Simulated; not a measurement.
# Conduction electrons in LaSe (Fm-3m)

```xyz
2
Lattice="0.0000 3.0104 3.0104 3.0104 0.0000 3.0104 3.0104 3.0104 0.0000" Properties=species:S:1:pos:R:3 pbc="T T T"
La    0.0000    0.0000    0.0000
Se    3.0104    3.0104    3.0104
```

Level of theory, where no other is named: PBEsol, all-electron LAPW, scalar-relativistic. k mesh 10×10×10, fine mesh 16×16×16, Fermi-Dirac smearing of 0.080 eV, basis error target 1 meV/atom. The cell was relaxed by PAW under this functional. This phase needn't be the one found at ambient conditions.

Levels and slopes are solved on a 16×16×16 mesh, and each state is taken as quadratic over its cell.

Task: What is the density of states at the Fermi level, and which bare Sommerfeld coefficient follows?

Result: N(E_F) = 0.676 states/eV/atom (both spins), so γ = (π²/3) k_B² N(E_F) = 1.59 mJ/(mol-atom K²) without electron-phonon or spin-fluctuation enhancement.

Task: What Drude plasma energy and σ/τ do the band velocities give?

Result: (ħω_p,α)² = (e²/ε₀VN_k) Σ_nkσ (∂E/∂k_α)² δ(E − E_F) gives ħω_p = (5.55, 5.55, 5.55) eV along x, y, z, and σ/τ = ε₀ω_p² = 6.29×10²⁰ Ω⁻¹m⁻¹s⁻¹ along x. Weighted by the density of states, the mean Fermi speed is 0.616×10⁶ m/s; the surface has an area of 12.5 Å⁻² for each spin direction.

Task: Which bands cross the Fermi level, and what do they carry?

Result: 

```
band  filled part  N (states/eV/cell)  speed (10⁶ m/s)  5th to 95th percentile  area (Å⁻²)        filling
   1         0.50                1.35            0.616            0.09 to 0.96        12.5  partly filled
```

Task: Map the plane k₃ = 0 of the mesh: how many bands lie under the Fermi level at each point, counted from the least on the plane?

Result: k₁ runs to the right and k₂ upwards, each from −½ to ½ with 0 in the middle (the axes needn't be at right angles):
```
1111000000011111
1110000000111111
1100000000111111
1000000001111111
0000000001111111
0000000001111110
0000000001111000
0000000000000000
0000111100000000
0011111100000000
0111111100000000
1111111100000000
1111111000000001
1111111000000011
1111110000000111
1111100000001111
```

Task: On PAW files the program sums the optical response inside the mesh cells, interband lines and its own Drude term. Where does ε₁ rise through zero (a sharp plasmon if ε₂ is small there), and how much light is reflected?

Result: 

```json
{"Fine mesh": "16, 16, 16", "Window top": "25 eV", "Line width": "0.25 eV", "Drude damping": "0.03 eV", "ε₁ rises through zero at x": "1.97, 11.1, 12.92, 13.97, 24.59 eV", "ε₂ there x": "3.28, 0.88, 1.07, 0.89, 0.37", "Plasma energy (x, y, z)": "5.397, 5.397, 5.397 eV", "Reflectivity at 1 eV, x-polarised": "0.9304", "Reflectivity at 2 eV, x-polarised": "0.2386", "Reflectivity at 3 eV, x-polarised": "0.1274"}
```

The plasma energy here is the program's own sum at the run's smearing; it differs from the value above by up to 3 %, through mesh and smearing.

Task: What does PAW give for the same cell?

Result: N(E_F) = 0.677 states/eV/atom and ħω_p,x = 5.55 eV.

Caveats: these sums move with the mesh, by several per cent and more for small sheets; frozen-core PAW files fitted under PBE, their cores solved anew for the functional of the run.

Time and hardware: two timed runs behind this (PBEsol band structure; inputs of 2 atoms) took 35 s of wall time each, on 2 threads of Intel Xeon 6975P-C (Granite Rapids). Launch command: `dft run input.yaml --threads 2 --pin off --max-ram 6144MiB --backend cpu --events-out ev --progress --plain --runs-dir out`. The hosts were shared, so the times are rough. The program was a development build.
